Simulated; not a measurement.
**BaAlSi: a faulty run and its cure**

The input below was meant for crystalline BaAlSi, with PBE, plane waves and PAW.

```yaml
crystal:
  lattice:
    - [4.307614419, 0.0, 0.0]
    - [-2.1538072095, 3.7305035166, 0.0]
    - [0.0, 0.0, 5.22585497]
  atoms:
    - { symbol: Ba, position: [0.0, 0.0, 0.0] }
    - { symbol: Al, position: [0.6666666667, 0.3333333333, 0.5] }
    - { symbol: Si, position: [0.3333333333, 0.6666666667, 0.5] }
basis:
  ecutwfc: 420
kpoints:
  mp_grid: { grid: [1, 1, 1] }
hamiltonian:
  xc: pbe
scf:
  occupations: { method: gaussian, width: 0.1 }
output:
  forces: true
  stress: true
  eigenvalues: true
```

From the log (HF is the Harris–Foulkes energy, dr2 the density residual in eV):

```text
Pseudopotential: Ba, paw, valence charge 10, recommended cutoff 420 eV (normal)
Pseudopotential: Al, paw, valence charge 3, recommended cutoff 420 eV (normal)
Pseudopotential: Si, paw, valence charge 4, recommended cutoff 420 eV (normal)
Crystal: 3 atoms, lattice volume = 83.977 Å³
Basis set: ecut = 420 eV, 1607 PW (Γ), exchange–correlation on 60×60×72 points (8 copies of the dense FFT grid, shifted against one another)
Bands: 13, of which v1, the nominal top of the filled ones, is band 9 counted from 1 (8 counted from 0)
Symmetry: 12 space group operations
Space group: P-6m2 (ITA 187), of the structure as read, at distance tolerance 4.4e-5 Å
k-points: 1
Initial density: superposition of atomic densities, corrected by the library's trained network
SCF iter   1: HF=-7116.513171 eV  Δρ=2.54e-2  dr2=7.96e-1
SCF iter   2: HF=-7116.398272 eV  Δρ=1.54e-2  dr2=2.91e-1
SCF iter   3: HF=-7116.352165 eV  Δρ=2.10e-3  dr2=6.62e-3
SCF iter   4: HF=-7116.353803 eV  Δρ=8.20e-4  dr2=5.99e-4
SCF iter   5: HF=-7116.354338 eV  Δρ=1.99e-4  dr2=6.02e-5
SCF iter   6: HF=-7116.354411 eV  Δρ=3.75e-5  dr2=1.23e-6
SCF iter   7: F=-7116.354413 eV  HF=-7116.354413 eV  Δρ=7.46e-6  dr2=7.43e-8
SCF 1 converged in 7 iterations: F = -7116.354413 eV  dr2 = 7.43e-8
SCF converged after 7 iterations
Free energy (F): -7116.354413 eV
E sigma→0 (E₀):  -7116.326203 eV
Entropy (-TS):   -0.056419 eV (-18.806 meV/atom)
Fermi energy:    7.244501 eV
--- Forces (eV/Å), atoms counted from 1 ---
  atom   1  Ba    -0.00000000     0.00000000     0.00000000
  atom   2  Al     0.00000000     0.00000000     0.00000000
  atom   3  Si     0.00000000     0.00000000     0.00000000
--- Stress (GPa, compression-positive) ---
       11.010717       0.000000       0.000000
        0.000000      11.010717       0.000000
        0.000000       0.000000       5.728181
  P = ⅓ Tr σ = 9.2499 GPa (92.499 kbar)
```

**Question.** The run finished without an error. What is wrong all the same?

**Answer.** The fault is one k-point for a metal. One point can't sample a Fermi surface. The cure is a converged mesh.

The change to the input:

```diff
 kpoints:
-  mp_grid: { grid: [1, 1, 1] }
+  mp_grid: { grid: [12, 12, 8] }
```

With the mended input the run converges and gives a pressure of -0.15 GPa, no gap. The faulty run's energy lay 2.57 eV per atom higher.

Run times: of two timed runs behind this (PBE single point; inputs of 3 atoms), the shorter took 0.38 s of wall time and the longer 6.8 s, on 2 threads (processor not recorded). The program was a development build.
